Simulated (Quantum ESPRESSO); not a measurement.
Crystal: HgS.

```
Hg S
1.0
     0.00000    2.92585    2.92585
     2.92585    0.00000    2.92585
     2.92585    2.92585    0.00000
Hg S
1 1
Direct
  0.00000 0.00000 0.00000
  0.75000 0.75000 0.75000
```

Measurements of this composition are mostly on another form, of space group No. 152.

Base run:

```yaml
Program: Quantum ESPRESSO 7.5
Functional: PBE0
Potentials_or_basis: SG15 PBE 1.2
Cutoff: 898 eV
Density_cutoff: 3592 eV
k_mesh: 6 × 6 × 6
Occupations: fermi-dirac, width 0.05 eV
Spin: no spin polarisation
```

Its results: band gap on the k mesh 0.92 eV, direct.

Task: The run is repeated on the same cell with these changes: functional from PBE0 to PBEsol; q mesh for exact exchange from 6 × 6 × 6 to none. What comes out?

Result: Band gap on the k mesh none (metal or under the smearing width).

Caveats: spin-orbit coupling is left out, which moves the levels of the heavy elements (some runs).

Timing: of two timed runs behind this (inputs of 2 atoms), the shorter needed 9.5 s of wall time and the longer 13 min, on 4 MPI ranks of Arm Neoverse V1 or Intel Xeon 6975P-C (Granite Rapids). The hosts were shared with other jobs.
